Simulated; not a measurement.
The system is AlBW.

```
CELL_PARAMETERS angstrom
1.60298 -6.95870 0.00000
1.60298 6.95870 0.00000
0.00000 0.00000 3.10445
ATOMIC_POSITIONS crystal
W 0.90958 0.09042 0.25000
W 0.09042 0.90958 0.75000
Al 0.30014 0.69986 0.75000
Al 0.69986 0.30014 0.25000
B 0.46548 0.53452 0.75000
B 0.53452 0.46548 0.25000
```

The cell comes from a database or a generator and needn't be the stable form of this composition.

- Program: an electronic-structure code
- Task: single point
- Functional: PBE
- Potentials or basis: all-electron LAPW, scalar-relativistic
- Cutoff: 279 eV (chosen from the basis error)
- Basis error allowed: 0.001 eV/atom
- k mesh: 9 × 9 × 9
- Occupations: fermi-dirac, width 0.05 eV
- Spin: no spin polarisation

On this cell: pressure 3.6 GPa; largest force 0.088 eV/Å; band gap on the k mesh none (metal or under the smearing width).

The same run follows on a disturbed copy (atoms moved at random, drawn with an rms of 0.05 Å):

```
CELL_PARAMETERS angstrom
1.60298 -6.95870 0.00000
1.60298 6.95870 0.00000
0.00000 0.00000 3.10445
ATOMIC_POSITIONS crystal
W 0.91777 0.09257 0.24981
W 0.09483 0.91701 0.73923
Al 0.30938 0.70494 0.75921
Al 0.69693 0.30310 0.24769
B 0.45087 0.52257 0.75771
B 0.52258 0.45935 0.26779
```

Q: What changes?

A: The energy (extrapolated to zero smearing) moves by +21.7 meV/atom; pressure 6.0 GPa; largest force 1.268 eV/Å; band gap on the k mesh none (metal or under the smearing width).

Forces on the atoms (eV/Å):
```
W   -0.530  1.143  0.139
W   -0.499 -0.398  0.860
Al  -0.137  0.506 -0.267
Al   0.154 -0.449  0.058
B    0.547 -0.351  0.067
B    0.466 -0.450 -0.857
```

Stress tensor (GPa, compression positive):
```
 5.45 -0.28 -0.36
-0.28  7.75 -0.06
-0.36 -0.06  4.92
```

Of two timed runs behind this (PBE single point; inputs of 6 atoms), the shorter took 68 s of wall time and the longer 7.4 min, on 4 threads of Arm Neoverse V1. Launch command: `dft run input.yaml --threads 4 --pin off --max-ram 12288MiB --backend cpu --events-out ev --progress --plain --runs-dir out`. The hosts were shared, and the program was a development build.
